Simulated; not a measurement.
System: ErSF (parent space group No. 129, strained and rattled), 6 atoms in the cell.

```xyz
6
Lattice="3.6086 -0.0178 -0.0697 -0.0178 3.6701 -0.0375 -0.1267 -0.0682 6.5262" Properties=species:S:1:pos:R:3 pbc="T T T"
F     3.3040    2.1540    5.3823
F     1.3757    0.2780    5.2947
S     1.4761    2.1270    3.0277
S     3.3578    0.2941    1.0629
Er    1.5174    2.1078    0.3022
Er    3.3066    0.2400    3.8136
```

Level of theory: PBE, plane waves, PAW datasets (generated soft set 1) in a development build.

Cutoff 420 eV; k-mesh 3×3×2 Γ-centred; Fermi–Dirac smearing of 0.15 eV; no spin polarisation; no spin–orbit coupling.

As given, the pressure is 18.15 GPa.

```
atom  Fx (eV/Å)  Fy (eV/Å)  Fz (eV/Å)
  F1     -0.984     -0.425     -0.831
  F2      1.015      0.049      0.433
  S3      0.066     -0.346     -0.514
  S4     -0.177     -0.051      0.866
 Er5      0.697      0.346      0.185
 Er6     -0.617      0.427     -0.139
```

(1) The cell is scaled to 98 % of its volume at fixed fractional coordinates. What happens?

Results:

(1) The pressure increases by 3.34 GPa to 21.49 GPa, a clamped-ion bulk modulus of about 165 GPa at this volume, and the free energy changes by +35.5 meV/atom.

```tsv
atom	Fx (eV/Å)	Fy (eV/Å)	Fz (eV/Å)
F1	-1.061	-0.443	-0.896
F2	1.095	0.033	0.476
S3	0.068	-0.370	-0.551
S4	-0.185	-0.058	0.918
Er5	0.769	0.374	0.264
Er6	-0.685	0.464	-0.212
```

The stress includes the program's correction for the finite plane-wave basis.

The k-mesh is coarse, so these values belong to this mesh and can lie far from the converged ones. The open f shell is treated without spin here, so this is a model state and not the ground state.
